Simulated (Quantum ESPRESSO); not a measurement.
# TaRu (Cmmm) in Quantum ESPRESSO: settings compared, part 2 of 2

Quantum ESPRESSO 7.5. Earlier steps stand in the parts before.

## 4. Single point, LDA, 15.48 Å³/atom

Input file pw.in:

```
&CONTROL
  calculation = 'scf'
  prefix = 'pwscf'
  outdir = './tmp'
  pseudo_dir = './pseudo'
  tprnfor = .true.
  tstress = .true.
  disk_io = 'nowf'
/
&SYSTEM
  ibrav = 0
  nat = 2
  ntyp = 2
  ecutwfc = 56
  ecutrho = 448
  nbnd = 22
  occupations = 'smearing'
  smearing = 'fd'
  degauss = 0.00367493
/
&ELECTRONS
  conv_thr = 4d-10
  electron_maxstep = 120
  mixing_beta = 0.5
/
ATOMIC_SPECIES
Ta   180.9479 ta_lda_v1.uspp.F.UPF
Ru   101.0700 ru_lda_v1.2.uspp.F.UPF
CELL_PARAMETERS angstrom
   1.6317662595   -2.3099657016    0.0000000000
   1.6317662595    2.3099657016    0.0000000000
   0.0000000000    0.0000000000    4.1061671444
ATOMIC_POSITIONS crystal
Ta     0.5000000000    0.5000000000    0.5000000000
Ru     0.0000000000    0.0000000000    0.0000000000
K_POINTS automatic
10 10 7 0 0 0
```

The run is started by

```sh
$ OMP_NUM_THREADS=1 mpirun -n 2 pw.x -nk 2 -in pw.in > pw.out
```

It took 25 s on 2 MPI ranks of Arm Neoverse V2, shared host; peak memory 0.38 GiB.

Results (log left out):

| Property | Result |
| --- | --- |
| Free energy | -4576.6476 eV |
| Pressure | -4.4 GPa |
| Band gap on the k mesh | none (metal or under the smearing width) |

## 5. Single point, LDA, 15.80 Å³/atom

Edit pw.in of step 4 so:

```diff
@@ -29,5 +29,5 @@
 CELL_PARAMETERS angstrom
-   1.6317662595   -2.3099657016    0.0000000000
-   1.6317662595    2.3099657016    0.0000000000
-   0.0000000000    0.0000000000    4.1061671444
+   1.6430201756   -2.3258970030    0.0000000000
+   1.6430201756    2.3258970030    0.0000000000
+   0.0000000000    0.0000000000    4.1344864334
 ATOMIC_POSITIONS crystal
```

The run is started by

```sh
$ OMP_NUM_THREADS=1 mpirun -n 2 pw.x -nk 2 -in pw.in > pw.out
```

Run time: 25 s. Hardware: 2 MPI ranks of Arm Neoverse V2, shared host; peak memory 0.38 GiB.

It converged, with:

| Property | Result |
| --- | --- |
| Free energy | -4576.6198 eV |
| Pressure | -9.5 GPa |
| Band gap on the k mesh | none (metal or under the smearing width) |

## 6. Single point, LDA, 16.12 Å³/atom

Edit pw.in of step 5 so:

```diff
@@ -29,5 +29,5 @@
 CELL_PARAMETERS angstrom
-   1.6430201756   -2.3258970030    0.0000000000
-   1.6430201756    2.3258970030    0.0000000000
-   0.0000000000    0.0000000000    4.1344864334
+   1.6541220000   -2.3416130000    0.0000000000
+   1.6541220000    2.3416130000    0.0000000000
+   0.0000000000    0.0000000000    4.1624230000
 ATOMIC_POSITIONS crystal
```

Potentials or basis: GBRV 1.5 LDA.

The run is started by

```sh
$ OMP_NUM_THREADS=1 mpirun -n 2 pw.x -nk 2 -in pw.in > pw.out
```

It took 25 s on 2 MPI ranks of Arm Neoverse V2, shared host; peak memory 0.38 GiB.

Results (log left out):

| Item | Value |
| --- | --- |
| Free energy | -4576.5726 eV |
| Pressure | -14.0 GPa |
| Band gap on the k mesh | none (metal or under the smearing width) |

## 7. Single point, LDA, 16.44 Å³/atom

Edit pw.in of step 6 so:

```diff
@@ -29,5 +29,5 @@
 CELL_PARAMETERS angstrom
-   1.6541220000   -2.3416130000    0.0000000000
-   1.6541220000    2.3416130000    0.0000000000
-   0.0000000000    0.0000000000    4.1624230000
+   1.6650767696   -2.3571208228    0.0000000000
+   1.6650767696    2.3571208228    0.0000000000
+   0.0000000000    0.0000000000    4.1899895186
 ATOMIC_POSITIONS crystal
```

The run is started by

```sh
$ OMP_NUM_THREADS=1 mpirun -n 2 pw.x -nk 2 -in pw.in > pw.out
```

Run time: 26 s. Hardware: 2 MPI ranks of Arm Neoverse V2, shared host; peak memory 0.4 GiB.

The run converged. Its results:

```yaml
Free_energy: -4576.5081 eV
Pressure: -18.1 GPa
Band_gap_on_the_k_mesh: none (metal or under the smearing width)
```

## 8. Single point, LDA, 16.77 Å³/atom

Edit pw.in of step 7 so:

```diff
@@ -29,5 +29,5 @@
 CELL_PARAMETERS angstrom
-   1.6650767696   -2.3571208228    0.0000000000
-   1.6650767696    2.3571208228    0.0000000000
-   0.0000000000    0.0000000000    4.1899895186
+   1.6758892594   -2.3724272311    0.0000000000
+   1.6758892594    2.3724272311    0.0000000000
+   0.0000000000    0.0000000000    4.2171980051
 ATOMIC_POSITIONS crystal
```

The run is started by

```sh
$ OMP_NUM_THREADS=1 mpirun -n 2 pw.x -nk 2 -in pw.in > pw.out
```

It took 35 s on 2 MPI ranks of Arm Neoverse V2, shared host; peak memory 0.4 GiB.

It converged, with:

```
Free energy            : -4576.4281 eV
Pressure               : -21.7 GPa
Band gap on the k mesh : none (metal or under the smearing width)
```

## 9. Single point, LDA, 17.09 Å³/atom

Edit pw.in of step 8 so:

```diff
@@ -29,5 +29,5 @@
 CELL_PARAMETERS angstrom
-   1.6758892594   -2.3724272311    0.0000000000
-   1.6758892594    2.3724272311    0.0000000000
-   0.0000000000    0.0000000000    4.2171980051
+   1.6865640011   -2.3875386400    0.0000000000
+   1.6865640011    2.3875386400    0.0000000000
+   0.0000000000    0.0000000000    4.2440598631
 ATOMIC_POSITIONS crystal
```

Potentials or basis: GBRV 1.5 LDA.

The run is started by

```sh
$ OMP_NUM_THREADS=1 mpirun -n 2 pw.x -nk 2 -in pw.in > pw.out
```

It took 35 s on 2 MPI ranks of Arm Neoverse V2, shared host; peak memory 0.4 GiB.

Results (log left out):

```
Free energy            : -4576.3342 eV
Pressure               : -25.0 GPa
Band gap on the k mesh : none (metal or under the smearing width)
```

## 10. Equation of state, LDA

No new run: the results of the series are fitted here.

Results:

```
Equilibrium volume                        : 15.23 Å³/atom
Bulk modulus at fixed shape and positions : 277 GPa
Pressure derivative of the bulk modulus   : 4.3
```

Energy against volume, from the lowest point:
| volume (Å³/atom) | energy (meV/atom) |
| --- | --- |
| 15.155 | 0.00 |
| 15.477 | 3.03 |
| 15.800 | 16.93 |
| 16.122 | 40.53 |
| 16.445 | 72.79 |
| 16.767 | 112.79 |
| 17.090 | 159.72 |

Caveat: the cell was scaled at fixed shape and fractional positions, which overstates the stiffness of a crystal with free parameters, most of all of layers and chains. The run has no spin-orbit coupling, so splittings on Ta are missing.

## 11. For comparison

An earlier run on the cell as given: functional PBEsol; potentials or basis GBRV 1.5 PBEsol; cutoff 762 eV; density cutoff 6095 eV; k mesh 10 × 10 × 7; occupations fermi-dirac, width 0.05 eV; no spin polarisation.

* Pressure: -9.0 GPa
* Band gap on the k mesh: none (metal or under the smearing width)

## 12. Summary

```tsv
task	level	potentials or basis	form of the LDA correlation	gap on the mesh (eV)	pressure (GPa)
band structure	PBEsol	GBRV 1.5 PBEsol	-	none	-9.0
equation of state	LDA	GBRV 1.5 LDA	PZ81	-	-
single point	PBEsol	GBRV 1.5 PBEsol	-	none	-9.0
```

Alike in all rows: no spin polarisation; cell as given; k mesh 10 × 10 × 7; cutoff (eV) 762; smearing fermi-dirac 0.05 eV.

Caveats: spin-orbit coupling is left out, which moves the levels of the heavy elements (some runs); the cell was scaled at fixed shape and fractional positions, which overstates the stiffness of a crystal with free parameters, most of all of layers and chains (some runs).

Absolute energies hang on the potentials; compare differences alone.
